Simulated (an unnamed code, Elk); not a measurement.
**Ru (P6_3/mmc): two all-electron programs compared**

```
CELL_PARAMETERS angstrom
2.70580 0.00000 0.00000
-1.35290 2.34329 0.00000
0.00000 0.00000 4.28190
ATOMIC_POSITIONS crystal
Ru 0.33333 0.66667 0.25000
Ru 0.66667 0.33333 0.75000
```

Cell and positions are as listed in the database, not relaxed. Both programs use LDA, scalar-relativistic bands, a 12×12×6 mesh for the density and a 20×20×12 mesh for the levels. Elk 11.2.3 with local patches: APW+lo, RKmax 7.5, extra and conduction local orbitals on the fine mesh. The unnamed code: LAPW with a basis error target of 1 meV/atom.

Task: How do the interband spectra along x compare, as means of ε₂ over windows of 3 eV (independent particles; Gaussian lines of σ = 0.15 eV in the unnamed code, Lorentzian lines of half width 0.19 eV in Elk)?

Result: 

```csv
window (eV),Elk,unnamed code,unnamed code/Elk
3 to 6,14.23,13.96,0.98
6 to 9,2.63,2.30,0.88
9 to 12,1.48,1.34,0.91
12 to 15,1.97,1.94,0.99
15 to 18,3.34,3.51,1.05
18 to 21,3.41,3.47,1.02
21 to 24,1.68,1.66,0.99
```

Lorentzian tails move some weight between windows, most of all next to a gap or a strong peak.

Task: And the Drude plasma energy along x?

Result: Elk's sum at the mesh points (smearing 0.19 eV) gives 8.41 eV, the unnamed code's at the mesh points (smearing 0.027 eV) 9.86 eV, and a sum over the unnamed code's slopes with each state quadratic over its cell 8.62 eV. Sums at mesh points hang on mesh and smearing, so their spread is mostly sampling and not basis.

Limits of these numbers: cell far from its zero-pressure volume under this functional; these sums move with the mesh, by several per cent and more for small sheets.

Wall-clock times with 2 atoms in the input: LDA band structure in the unnamed code, 3.3 min, on one thread of Arm Neoverse V2. The times give a sense of scale. The hosts were shared, and the unnamed code was a development build.
